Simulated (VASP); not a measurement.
The system is In2Au.

```xyz
3
Lattice="0.0000 3.2510 3.2510 3.2510 0.0000 3.2510 3.2510 3.2510 0.0000" Properties=species:S:1:pos:R:3 pbc="T T T"
Au    0.0000    0.0000    0.0000
In    4.8765    4.8765    4.8765
In    1.6255    1.6255    1.6255
```

```yaml
Program: VASP 6.6.1
Task: relaxation of cell and atoms
Functional: PBEsol
Dispersion: D3(BJ)
Potentials_or_basis: VASP PAW PBE potentials, release 64 (Au, In_d)
Cutoff: 600 eV
k_mesh: 7 × 7 × 7
Occupations: fermi-dirac, width 0.05 eV
Spin: no spin polarisation
```

At the start: pressure -1.5 GPa; volume 22.91 Å³/atom.

**Question.** Where does the relaxation end?

**Answer.** Over 3 steps the energy falls by 2.5 meV/atom and the volume is 22.41 Å³/atom (-2.2 %); space group Fm-3m (No. 225, to 0.05 Å).

The path:
```
step  energy change (eV)  largest force (eV/Å)  pressure (GPa)  volume (Å³)
   1              0.0000                0.0000           -1.54        68.72
   2             -0.0057                0.0000            0.82        66.55
   3             -0.0074                0.0000            0.01        67.23
```

Final structure:
```cif
data_structure
_symmetry_space_group_name_H-M 'P 1'
_symmetry_Int_Tables_number 1
_cell_length_a 4.5641
_cell_length_b 4.5641
_cell_length_c 4.5641
_cell_angle_alpha 60.000
_cell_angle_beta 60.000
_cell_angle_gamma 60.000
_cell_volume 67.23
loop_
_atom_site_label
_atom_site_type_symbol
_atom_site_fract_x
_atom_site_fract_y
_atom_site_fract_z
_atom_site_occupancy
Au1 Au 0.00000 0.00000 0.00000 1
In1 In 0.75000 0.75000 0.75000 1
In2 In 0.25000 0.25000 0.25000 1
```

Caveat: the PAW data sets were made with another functional, which shifts forces and pressure a little; pairwise dispersion overbinds metals, which lowers pressure and volume.

Run time: the PBEsol+D3(BJ) cell relaxation behind this (3 atoms in its input) needed 1.8 min on one MPI rank of Intel Xeon Platinum 8488C (Sapphire Rapids). Launch command: `mpirun -np 1 vasp_std > vasp.out`. The host was shared with other jobs.
